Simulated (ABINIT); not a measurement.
## TiCo3 in ABINIT: the effect of potentials

Crystal: TiCo3.

```xyz
4
Lattice="3.5710 0.0000 0.0000 0.0000 3.5710 0.0000 0.0000 0.0000 3.5710" Properties=species:S:1:pos:R:3 pbc="T T T"
Co    1.7855    1.7855    0.0000
Co    1.7855    0.0000    1.7855
Co    0.0000    1.7855    1.7855
Ti    0.0000    0.0000    0.0000
```

Alike in all runs:

- Program: ABINIT 10.8.3 (patched build)
- Task: single point
- Functional: PBE
- k mesh: 5 × 5 × 5
- Occupations: fermi-dirac, width 0.05 eV
- Spin: collinear spin, ferromagnetic start
- Starting moments: [2.0, 2.0, 2.0, 1.0] μB

| potentials | cutoff | pressure (GPa) | moment (μB) |
| --- | --- | --- | --- |
| PseudoDojo NC SR PBE v0.4.1 standard | 1306 eV | 5.7 | 2.41 |
| PseudoDojo NC SR PBE v0.4 stringent | 1415 eV | 5.3 | 2.35 |
| PseudoDojo NC SR PBE v0.5 standard | 1306 eV | 5.7 | 2.41 |
| PseudoDojo NC SR PBE v0.5 stringent | 1415 eV | 5.3 | 2.35 |
| SG15 NC PBE v1.2 | 816 eV | ? | ? |
| SPMS NC PBE v1.0 | 816 eV | 5.1 | 2.34 |

Task: What does the run with potentials SG15 NC PBE v1.2 give?

Result: Pressure 6.3 GPa; moment 2.42 μB.

Caveats: small starting moments can end in a higher magnetic state in this program.

Time and hardware: 6 timed runs behind this (PBE single point; inputs of 4 atoms) took 1.8 to 5.1 min of wall time each (median 4.3 min), on one thread of Arm Neoverse V1. Launch command: `abinit run.abi > log 2>&1`. The hosts were shared with other jobs.
